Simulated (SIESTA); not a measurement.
## ZrS3: equation of state with LDA

The system is ZrS3.

```
Zr S
1.0
     5.17848    0.00000    0.00000
     0.00000    3.65162    0.00000
    -1.18822    0.00000    9.12082
Zr S
2 6
Direct
  0.71524 0.25000 0.34821
  0.28476 0.75000 0.65179
  0.47662 0.75000 0.17619
  0.52338 0.25000 0.82381
  0.76214 0.75000 0.55279
  0.23786 0.25000 0.44721
  0.12574 0.25000 0.82409
  0.87426 0.75000 0.17591
```

The cell comes from a database or a generator and needn't be the stable form of this composition.

```json
{
 "Program": "SIESTA 5.4.2",
 "Task": "equation of state",
 "Functional": "LDA",
 "Potentials or basis": "PseudoDojo 0.4 standard (LDA files)",
 "Basis": "DZP (energy shift 0.003 Ry; two zetas on semicore shells)",
 "Grid cutoff": "800 Ry",
 "Energy shift": "0.003 Ry",
 "k mesh": "4 × 5 × 2",
 "Occupations": "fermi-dirac, width 0.05 eV",
 "Spin": "no spin polarisation"
}
```

- Equilibrium volume: 20.91 Å³/atom
- Bulk modulus at fixed shape and positions: 101 GPa
- Pressure derivative of the bulk modulus: 4.2

Energy against volume, from the lowest point:
| volume (Å³/atom) | energy (meV/atom) |
| --- | --- |
| 20.266 | 5.93 |
| 20.697 | 0.00 |
| 21.128 | 0.00 |
| 21.559 | 5.35 |
| 21.990 | 15.48 |
| 22.422 | 29.92 |
| 22.853 | 48.24 |

All runs of the series together: 14 min on 1 thread of Arm Neoverse V1 (shared host).

Caveat: the cell was scaled at fixed shape and fractional positions, which overstates the stiffness of a crystal with free parameters, most of all of layers and chains; the basis of atomic orbitals isn't converged, which shifts pressures, moduli and gaps.
